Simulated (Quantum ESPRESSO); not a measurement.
# NiO2 (C2/m) in Quantum ESPRESSO: a series of runs

Aim: see how the results for NiO2 move with the level of theory and the settings. Levels: LDA+U, PBEsol+U. Tasks: single point.

All numbers are computed with Quantum ESPRESSO 7.5; they aren't measurements. Logs are shortened: lines on timing, memory, paths and dates and some standing lists are left out, and cuts for length are marked.

## Step 1: The crystal as given

Symmetry: C2/m, No. 12, monoclinic system. The conventional cell has a = 4.875 Å, b = 2.814 Å, c = 4.802 Å, α = 90.00°, β = 109.55°, γ = 90.00°. Ni (site symmetry 2/m) is surrounded by 6 O at 1.92 to 1.95 Å. O (site symmetry m) is surrounded by 3 Ni at 1.92 to 1.95 Å.

## Step 2: Single point, LDA+U, collinear spin, ferromagnetic start

Contents of pw.in:

```
&CONTROL
  calculation = 'scf'
  prefix = 'pwscf'
  outdir = './tmp'
  pseudo_dir = './pseudo'
  tprnfor = .true.
  tstress = .true.
  disk_io = 'nowf'
/
&SYSTEM
  ibrav = 0
  nat = 3
  ntyp = 2
  ecutwfc = 104
  nbnd = 25
  input_dft = 'pz'
  occupations = 'smearing'
  smearing = 'gaussian'
  degauss = 0.00367493
  nspin = 2
  starting_magnetization(1) = 0.2222
  starting_magnetization(2) = 0
/
&ELECTRONS
  conv_thr = 1.2d-07
  electron_maxstep = 100
  mixing_beta = 0.7
  mixing_ndim = 20
/
ATOMIC_SPECIES
Ni    58.6934 Ni.upf
O     15.9990 O.upf
CELL_PARAMETERS angstrom
   2.4376995600   -1.4070497400    0.0000000000
   2.4376995600    1.4070497400    0.0000000000
  -1.6073197100    0.0000000000    4.5253091800
ATOMIC_POSITIONS crystal
Ni     0.0000000000    0.0000000000    0.0000000000
O      0.7380000000    0.7380000000    0.2310000000
O      0.2620000000    0.2620000000    0.7690000000
K_POINTS automatic
8 8 4 0 0 0
HUBBARD {ortho-atomic}
U Ni-3d 5.0
```

Potentials or basis: PseudoDojo 0.4 SR PBEsol stringent.

Started as:

```sh
$ OMP_NUM_THREADS=1 mpirun -n 2 pw.x -nk 2 -in pw.in > pw.out
```

pw.out:

```text
This program is part of the open-source Quantum ESPRESSO suite
     for quantum simulation of materials; please cite
         "P. Giannozzi et al., J. Phys.:Condens. Matter 21 395502 (2009);
         "P. Giannozzi et al., J. Phys.:Condens. Matter 29 465901 (2017);
         "P. Giannozzi et al., J. Chem. Phys. 152 154105 (2020);
     in publications or presentations arising from this work. More details at

     IMPORTANT: XC functional enforced from input :
     Exchange-correlation= PZ
                           (   1   1   0   0   0   0   0)
     Any further DFT definition will be discarded
     Please, verify this is what you really want

     Message from routine setup:
     using ibrav=0 with symmetry is DISCOURAGED, use correct ibrav instead

     K-points division:     npool     =       2
     Subspace diagonalization in iterative solution of the eigenvalue problem:
     a serial algorithm will be used

     G-vector sticks info
     --------------------
     sticks:   dense  smooth     PW     G-vecs:    dense   smooth      PW
     Sum         817     817    253                30043    30043    5145

     Using Slab Decomposition

     bravais-lattice index     =            0
     lattice parameter (alat)  =       5.3189  a.u.
     unit-cell volume          =     209.4906 (a.u.)^3
     number of atoms/cell      =            3
     number of atomic types    =            2
     number of electrons       =        30.00
     number of Kohn-Sham states=           25
     kinetic-energy cutoff     =     104.0000  Ry
     charge density cutoff     =     416.0000  Ry
     scf convergence threshold =      1.2E-07
     mixing beta               =       0.7000
     number of iterations used =           20  plain     mixing
     Exchange-correlation= PZ
                           (   1   1   0   0   0   0   0)
     Hubbard projectors: ortho-atomic
     Hubbard parameters of DFT+U (Dudarev formulation) in eV:
     U(Ni-3d) =  5.0000

     Internal variables: lda_plus_u =T, lda_plus_u_kind = 0

     Internal variables: orbital_resolved =F, hub_pot_fix =F, apply_U = F

     celldm(1)=   5.318889  celldm(2)=   0.000000  celldm(3)=   0.000000
     celldm(4)=   0.000000  celldm(5)=   0.000000  celldm(6)=   0.000000

     crystal axes: (cart. coord. in units of alat)
               a(1) = (   0.866080  -0.499905   0.000000 )
               a(2) = (   0.866080   0.499905   0.000000 )
               a(3) = (  -0.571058   0.000000   1.607779 )

     reciprocal axes: (cart. coord. in units 2 pi/alat)
               b(1) = (  0.577314 -1.000190  0.205053 )
               b(2) = (  0.577314  1.000190  0.205053 )
               b(3) = ( -0.000000  0.000000  0.621976 )

     PseudoPot. # 1 for Ni read from file:
     Ni.upf
     Pseudo is Norm-conserving + core correction, Zval = 18.0
     Generated using ONCVPSP code by D. R. Hamann
     Using radial grid of 1356 points,  6 beta functions with:
                l(1) =   0
                l(2) =   0
                l(3) =   1
                l(4) =   1
                l(5) =   2
                l(6) =   2

     PseudoPot. # 2 for O  read from file:
     O.upf
     Pseudo is Norm-conserving + core correction, Zval =  6.0
     Generated using ONCVPSP code by D. R. Hamann
     Using radial grid of  936 points,  5 beta functions with:
                l(1) =   0
                l(2) =   0
                l(3) =   1
                l(4) =   1
                l(5) =   2

     atomic species   valence    mass     pseudopotential
     Ni               18.00    58.69340     Ni( 1.00)
     O                 6.00    15.99900     O ( 1.00)

     Starting magnetic structure
     atomic species   magnetization
     Ni              0.222
     O               0.000

      4 Sym. Ops., with inversion, found

   Cartesian axes

     site n.     atom                  positions (alat units)
         1        Ni     tau(   1) = (   0.0000000   0.0000000   0.0000000  )
         2        O      tau(   2) = (   1.1464201  -0.0000000   0.3713968  )
         3        O      tau(   3) = (   0.0146824   0.0000000   1.2363817  )

     number of k points=    78  Gaussian smearing, width (Ry)=  0.0037
                       cart. coord. in units 2pi/alat
        k(    1) = (   0.0000000   0.0000000   0.0000000), wk =   0.0039062
        k(    2) = (   0.0000000   0.0000000   0.1554941), wk =   0.0078125
        k(    3) = (   0.0000000   0.0000000  -0.3109881), wk =   0.0039062
        k(    4) = (   0.0721642   0.1250238   0.0256316), wk =   0.0156250
        k(    5) = (   0.0721642   0.1250238   0.1811257), wk =   0.0156250
        k(    6) = (   0.0721642   0.1250238  -0.2853565), wk =   0.0156250
[... 70 lines left out ...]
        k(   77) = (  -0.5773137   0.0000000  -0.0495588), wk =   0.0078125
        k(   78) = (  -0.5773137   0.0000000  -0.5160410), wk =   0.0039062

     Dense  grid:    30043 G-vectors     FFT dimensions: (  36,  36,  60)

     Generating pointlists ...
     new r_m :   0.2817 (alat units)  1.4984 (a.u.) for type    1
     new r_m :   0.2817 (alat units)  1.4984 (a.u.) for type    2

     Initial potential from superposition of free atoms

     starting charge      29.9998, renormalised to      30.0000

     STARTING HUBBARD OCCUPATIONS:

     =================== HUBBARD OCCUPATIONS ===================
     ------------------------ ATOM    1 ------------------------
     Tr[ns(  1)] (up, down, total) =   5.00000  3.00000  8.00000
     Atomic magnetic moment for atom   1 =   2.00000
     SPIN  1
     eigenvalues:
       1.000  1.000  1.000  1.000  1.000
     eigenvectors (columns):
       1.000  0.000  0.000  0.000  0.000
       0.000  1.000  0.000  0.000  0.000
       0.000  0.000  1.000  0.000  0.000
       0.000  0.000  0.000  1.000  0.000
       0.000  0.000  0.000  0.000  1.000
     occupation matrix ns (before diag.):
       1.000  0.000  0.000  0.000  0.000
       0.000  1.000  0.000  0.000  0.000
       0.000  0.000  1.000  0.000  0.000
       0.000  0.000  0.000  1.000  0.000
       0.000  0.000  0.000  0.000  1.000
     SPIN  2
     eigenvalues:
       0.600  0.600  0.600  0.600  0.600
     eigenvectors (columns):
       1.000  0.000  0.000  0.000  0.000
       0.000  1.000  0.000  0.000  0.000
       0.000  0.000  1.000  0.000  0.000
       0.000  0.000  0.000  1.000  0.000
       0.000  0.000  0.000  0.000  1.000
     occupation matrix ns (before diag.):
       0.600  0.000  0.000  0.000  0.000
       0.000  0.600  0.000  0.000  0.000
       0.000  0.000  0.600  0.000  0.000
       0.000  0.000  0.000  0.600  0.000
       0.000  0.000  0.000  0.000  0.600

     Number of occupied Hubbard levels =    8.0000

     Atomic wfc used for Hubbard projectors are orthogonalized

     Starting wfcs are   18 randomized atomic wfcs +    7 random wfcs

     Self-consistent Calculation

     iteration #  1     ecut=   104.00 Ry     beta= 0.70
     Davidson diagonalization with overlap
     ethr =  1.00E-02,  avg # of iterations =  5.0

     =================== HUBBARD OCCUPATIONS ===================
     ------------------------ ATOM    1 ------------------------
     Tr[ns(  1)] (up, down, total) =   4.99363  1.81731  6.81094
     Atomic magnetic moment for atom   1 =   3.17632
     SPIN  1
     eigenvalues:
       0.998  0.998  0.999  0.999  0.999
     eigenvectors (columns):
       0.000 -0.013  0.276 -0.000 -0.961
      -0.000 -0.877 -0.464  0.000 -0.121
       0.895 -0.000  0.000  0.445 -0.000
      -0.000 -0.480  0.842 -0.000  0.248
      -0.445  0.000  0.000  0.895 -0.000
     occupation matrix ns (before diag.):
       0.999  0.000 -0.000 -0.000  0.000
       0.000  0.998 -0.000 -0.000  0.000
      -0.000 -0.000  0.998  0.000  0.000
      -0.000 -0.000  0.000  0.999 -0.000
       0.000  0.000  0.000 -0.000  0.999
     SPIN  2
     eigenvalues:
       0.272  0.283  0.398  0.428  0.437
     eigenvectors (columns):
      -0.040 -0.000 -0.835  0.000 -0.549
      -0.443 -0.000  0.507  0.000 -0.739
       0.000 -0.503 -0.000  0.864  0.000
      -0.896 -0.000 -0.214 -0.000  0.390
      -0.000  0.864 -0.000  0.503 -0.000
     occupation matrix ns (before diag.):
       0.410  0.014 -0.000 -0.013  0.000
       0.014  0.395 -0.000 -0.061  0.000
      -0.000 -0.000  0.391  0.000  0.063
      -0.013 -0.061  0.000  0.303 -0.000
       0.000  0.000  0.063 -0.000  0.320

     Number of occupied Hubbard levels =    6.8109

     total energy              =    -402.09803417 Ry
     estimated scf accuracy    <       1.70645974 Ry

     total magnetization       =     4.00 Bohr mag/cell
     absolute magnetization    =     4.00 Bohr mag/cell

     iteration #  2     ecut=   104.00 Ry     beta= 0.70
     Davidson diagonalization with overlap
     ethr =  5.69E-03,  avg # of iterations =  2.0

     total energy              =    -402.64035375 Ry
     estimated scf accuracy    <      14.11886647 Ry

     total magnetization       =     0.49 Bohr mag/cell
     absolute magnetization    =     0.52 Bohr mag/cell

     iteration #  3     ecut=   104.00 Ry     beta= 0.70
     Davidson diagonalization with overlap
     ethr =  5.69E-03,  avg # of iterations =  2.0

     total energy              =    -403.41169851 Ry
     estimated scf accuracy    <       1.90657720 Ry

     total magnetization       =     0.67 Bohr mag/cell
     absolute magnetization    =     0.80 Bohr mag/cell

     iteration #  4     ecut=   104.00 Ry     beta= 0.70
     Davidson diagonalization with overlap
     ethr =  5.69E-03,  avg # of iterations =  1.0
[... 111 lines left out ...]
     total energy              =    -403.50370774 Ry
     estimated scf accuracy    <       0.00007000 Ry

     total magnetization       =    -0.00 Bohr mag/cell
     absolute magnetization    =     0.06 Bohr mag/cell

     iteration # 16     ecut=   104.00 Ry     beta= 0.70
     Davidson diagonalization with overlap
     ethr =  2.33E-07,  avg # of iterations =  1.0

     total energy              =    -403.50377246 Ry
     estimated scf accuracy    <       0.00000118 Ry

     total magnetization       =    -0.00 Bohr mag/cell
     absolute magnetization    =     0.01 Bohr mag/cell

     iteration # 17     ecut=   104.00 Ry     beta= 0.70
     Davidson diagonalization with overlap
     ethr =  3.94E-09,  avg # of iterations =  2.0

     Magnetic moment per site  (integrated on atomic sphere of radius R)
     atom   1 (R=0.282)  charge= 15.2075  magn= -0.0029
     atom   2 (R=0.282)  charge=  5.1035  magn=  0.0014
     atom   3 (R=0.282)  charge=  5.1035  magn=  0.0014

     End of self-consistent calculation

     =================== HUBBARD OCCUPATIONS ===================
     ------------------------ ATOM    1 ------------------------
     Tr[ns(  1)] (up, down, total) =   4.12350  4.12650  8.25000
     Atomic magnetic moment for atom   1 =  -0.00300
     SPIN  1
     eigenvalues:
       0.569  0.575  0.992  0.993  0.994
     eigenvectors (columns):
       0.000 -0.005 -0.931  0.364  0.000
      -0.000  0.798  0.216  0.563  0.000
       0.810  0.000  0.000 -0.000  0.586
      -0.000  0.603 -0.293 -0.742 -0.000
      -0.586 -0.000  0.000 -0.000  0.810
     occupation matrix ns (before diag.):
       0.992  0.002 -0.000  0.001  0.000
       0.002  0.727 -0.000 -0.201  0.000
      -0.000 -0.000  0.715  0.000  0.202
       0.001 -0.201  0.000  0.841 -0.000
       0.000  0.000  0.202 -0.000  0.848
     SPIN  2
     eigenvalues:
       0.571  0.577  0.992  0.993  0.994
     eigenvectors (columns):
       0.000 -0.005 -0.933  0.359  0.000
      -0.000  0.798  0.213  0.564  0.000
       0.810  0.000  0.000 -0.000  0.586
      -0.000  0.603 -0.289 -0.743 -0.000
      -0.586 -0.000  0.000 -0.000  0.810
     occupation matrix ns (before diag.):
       0.992  0.002 -0.000  0.001  0.000
       0.002  0.728 -0.000 -0.200  0.000
      -0.000 -0.000  0.716  0.000  0.201
       0.001 -0.200  0.000  0.842 -0.000
       0.000  0.000  0.201 -0.000  0.848

     Number of occupied Hubbard levels =    8.2500

     Number of k-points >= 100: set verbosity='high' to print the bands.

     the Fermi energy is     7.2151 ev

!    total energy              =    -403.50377803 Ry
     estimated scf accuracy    <       0.00000010 Ry
     smearing contrib. (-TS)   =      -0.00000000 Ry
     internal energy E=F+TS    =    -403.50377803 Ry

     The total energy is F=E-TS. E is the sum of the following terms:
     one-electron contribution =    -301.65333000 Ry
     hartree contribution      =     163.88834430 Ry
     xc contribution           =     -58.98570451 Ry
     ewald contribution        =    -206.94046851 Ry
     Hubbard energy            =       0.18738070 Ry

     total magnetization       =    -0.00 Bohr mag/cell
     absolute magnetization    =     0.01 Bohr mag/cell

     convergence has been achieved in  17 iterations

     Forces acting on atoms (cartesian axes, Ry/au):

     atom    1 type  1   force =     0.00000000   -0.00000000    0.00000000
     atom    2 type  2   force =     0.00908453   -0.00000000   -0.08589348
     atom    3 type  2   force =    -0.00908453    0.00000000    0.08589348

     Total force =     0.122149     Total SCF correction =     0.000421

     Computing stress (Cartesian axis) and pressure

          total   stress  (Ry/bohr**3)                   (kbar)     P=     -227.18
  -0.00152039  -0.00000000   0.00016910         -223.66       -0.00       24.88
  -0.00000000  -0.00141620  -0.00000000           -0.00     -208.33       -0.00
   0.00016910  -0.00000000  -0.00169634           24.88       -0.00     -249.54

=------------------------------------------------------------------------------=
   JOB DONE.
=------------------------------------------------------------------------------=
```

It took 2.9 min on 2 MPI ranks of Arm Neoverse V1, shared host; peak memory 0.52 GiB.

Results:

```yaml
Free_energy: -5489.9486 eV
Pressure: -22.7 GPa
Largest_force: 2.221 eV/Å
Band_gap_on_the_k_mesh: 0.97 eV, indirect (least direct gap 1.25 eV)
Net_moment: 0.00 μB per cell
Absolute_moment: 0.01 μB per cell
Valence_electrons_inside_the_program's_atomic_spheres: Ni 15.21; O 5.10
```

Forces in eV/Å, atoms in the order of the input:
```
Ni   0.000  0.000  0.000
O    0.234  0.000 -2.208
O   -0.234  0.000  2.208
```

Eigenvalues of the final occupation matrices:
| site | spin | trace | eigenvalues |
| --- | --- | --- | --- |
| Ni 1 3d | 1 | 4.12 | 0.57 0.58 0.99 0.99 0.99 |
| Ni 1 3d | 2 | 4.13 | 0.57 0.58 0.99 0.99 0.99 |

Caveat: the potentials were made for another functional, which shifts forces and pressure; the starting moments collapsed, and a magnetic state may lie lower.

## Step 3: Single point, PBEsol+U, collinear spin, ferromagnetic start

Changes to pw.in since step 2:

```diff
@@ -15,3 +15,2 @@
   nbnd = 25
-  input_dft = 'pz'
   occupations = 'smearing'
```

Potentials or basis: PseudoDojo 0.4 SR PBEsol stringent.

Started as:

```sh
$ OMP_NUM_THREADS=1 mpirun -n 2 pw.x -nk 2 -in pw.in > pw.out
```

Run time: 3.5 min. Hardware: 2 MPI ranks of Arm Neoverse V1, shared host; peak memory 0.52 GiB.

The run converged. Its results:

```yaml
Free_energy: -5493.1738 eV
Pressure: -16.7 GPa
Largest_force: 1.972 eV/Å
Band_gap_on_the_k_mesh: 1.02 eV, indirect (least direct gap 1.30 eV)
Net_moment: 0.00 μB per cell
Absolute_moment: 0.00 μB per cell
Valence_electrons_inside_the_program's_atomic_spheres: Ni 15.21; O 5.13
```

Forces in eV/Å, atoms in the order of the input:
```
Ni   0.000  0.000  0.000
O    0.241  0.000 -1.957
O   -0.241  0.000  1.957
```

Stress tensor (GPa, compression positive):
```
-16.30   0.00   2.55
  0.00 -14.55   0.00
  2.55   0.00 -19.24
```

Levels at points of the mesh, in eV from the valence-band top:
Spin up:
| k point | band 13 | band 14 | band 15 | band 16 | band 17 | band 18 |
| --- | --- | --- | --- | --- | --- | --- |
| (0.00, 0.00, 0.00) | -0.43 | -0.36 | -0.02 | 2.17 | 2.31 | 7.65 |
| (0.00, 0.00, -0.50) | -0.81 | -0.54 | -0.44 | 2.21 | 2.38 | 9.37 |
| (0.00, -0.50, 0.00) | -1.73 | -1.64 | -1.63 | 1.63 | 2.05 | 12.53 |
| (0.00, -0.50, -0.50) | -1.89 | -1.86 | -1.27 | 2.05 | 2.21 | 11.62 |
| (-0.50, -0.50, 0.00) | -1.88 | -1.86 | -1.23 | 2.01 | 2.32 | 11.55 |
| (-0.50, -0.50, -0.50) | -1.69 | -1.62 | -1.51 | 1.55 | 2.16 | 12.56 |
Spin down:
| k point | band 11 | band 12 | band 13 | band 14 | band 15 | band 16 | band 17 | band 18 | band 19 | band 20 |
| --- | --- | --- | --- | --- | --- | --- | --- | --- | --- | --- |
| (0.00, 0.00, 0.00) | -3.04 | -1.39 | -0.43 | -0.36 | -0.02 | 2.17 | 2.30 | 7.65 | 11.23 | 15.77 |
| (0.00, 0.00, -0.50) | -3.02 | -1.77 | -0.81 | -0.54 | -0.44 | 2.21 | 2.37 | 9.37 | 10.52 | 15.93 |
| (0.00, -0.50, 0.00) | -2.83 | -2.48 | -1.73 | -1.64 | -1.63 | 1.63 | 2.05 | 12.53 | 13.15 | 15.34 |
| (0.00, -0.50, -0.50) | -2.82 | -2.36 | -1.89 | -1.86 | -1.27 | 2.05 | 2.21 | 11.62 | 12.27 | 15.48 |
| (-0.50, -0.50, 0.00) | -2.87 | -2.27 | -1.88 | -1.86 | -1.23 | 2.01 | 2.32 | 11.55 | 12.29 | 15.40 |
| (-0.50, -0.50, -0.50) | -2.87 | -2.41 | -1.69 | -1.62 | -1.51 | 1.55 | 2.16 | 12.56 | 13.10 | 15.06 |

Eigenvalues of the final occupation matrices:
```tsv
site	spin	trace	eigenvalues
Ni 1 3d	1	4.12	0.57 0.57 0.99 0.99 0.99
Ni 1 3d	2	4.12	0.57 0.57 0.99 0.99 0.99
```

Caveat: the starting moments collapsed, and a magnetic state may lie lower; forces of over 1 eV/Å show positions far from the minimum, so gaps and moduli don't describe the material at rest.
